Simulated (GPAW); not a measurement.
## Measured and computed bulk modulus of 6 crystals

Computed bulk modulus (GPa) beside measured values. Moduli come from Birch-Murnaghan fits over scaled cells with fixed shape and fractions. Spin polarisation and spin-orbit coupling are off unless named.

- PBE: GPAW (GPAW PAW data sets (gpaw-data 1.2.1)); cutoffs 600 to 800 eV; k meshes of 1000 to 2197 points
- BEEF-vdW: GPAW (GPAW PAW data sets (gpaw-data 1.2.1), made for PBE); cutoffs 600 to 800 eV; k meshes of 512 to 1331 points

```csv
crystal,measured,T (K),source,PBE,BEEF-vdW
C (Fd-3m),443,-,[1],433.3,429.3
Al (Fm-3m),76.9,-,[2],79.3,?
BP (F-43m),174,300,[3],162.1,160.4
Ta (Im-3m),194,-,[4],194.4,?
BAs (F-43m),148,-,[5],132.3,?
SiC (F-43m),228,300,[6],211.9,208.4
```

Measured values as reported or quoted in: [1] arxiv:1701.05631. [2] pmc:3831299, doi:10.1107/S0021889813023728. [3] arxiv:1901.06272. [4] arxiv:1910.08312. [5] arxiv:1911.11281, doi:10.1063/1.5116025. [6] arxiv:1808.08201. A dash under T means that the source gives none. Most values rest on one paper, and a large miss can be the paper's sample or method.

Problem. What would BEEF-vdW give where the table is open?

Solution. Al 81.1; Ta 194.0; BAs 127.7 GPa. Over all rows, as printed, its mean signed error is -4.6 % and its mean absolute error 6.4 %. The runs are for a static lattice, while the measurements hold temperature and zero-point motion. Meshes of this size aren't converged for the metals. Columns can differ in meshes within a row, which adds scatter of its own. Where several set-ups ran one level, the entry is one near their median; a run lay far from it for BAs.

Wall-clock times: BEEF-vdW equation of state (6 runs), 37 s to 1.8 min each; PBE equation of state (6 runs), 26 s to 1.9 min each. They ran on one thread of various Arm Neoverse and Intel Xeon processors. Each time covers all that its run computed. The hosts were shared, so the times are rough.
